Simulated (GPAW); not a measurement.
The system is GaSb.

```
Sb Ga
1.0
     0.00000    3.05900    3.05900
     3.05900    0.00000    3.05900
     3.05900    3.05900    0.00000
Sb Ga
1 1
Direct
  0.75000 0.75000 0.75000
  0.00000 0.00000 0.00000
```

| Property | Result |
| --- | --- |
| Program | GPAW 26.7.0 |
| Task | relaxation of cell and atoms |
| Functional | LDA |
| Potentials or basis | the program's PAW data sets (release 1.2.1) made for this functional |
| Cutoff | 600 eV |
| Basis | pw |
| k mesh | 8 × 8 × 8 |
| Occupations | fermi-dirac, width 0.05 eV |
| Spin | no spin polarisation |

At the start: pressure -1.8 GPa; volume 28.62 Å³/atom.

Task: Where does the relaxation end?

Result: Over 3 steps the energy falls by 5.4 meV/atom and the volume is 27.63 Å³/atom (-3.5 %); space group F-43m (No. 216, to 0.05 Å).

Step by step:
```tsv
step	energy change (eV)	largest force (eV/Å)	pressure (GPa)	volume (Å³)
1	0.0000	0.0000	-1.77	57.25
2	-0.0038	0.0000	-1.44	56.86
3	-0.0109	0.0000	0.05	55.25
```

Final structure:
```
Sb Ga
1.0
     0.00000    3.02305    3.02305
     3.02305    0.00000    3.02305
     3.02305    3.02305    0.00000
Sb Ga
1 1
Direct
  0.75000 0.75000 0.75000
  0.00000 0.00000 0.00000
```

Caveat: the real-space grid changes only in steps as the cell moves.

Cost: the LDA cell relaxation behind this (2 atoms in its input) took 33 s (wall time) on one thread of Arm Neoverse V2. The host was shared, so the time is rough.
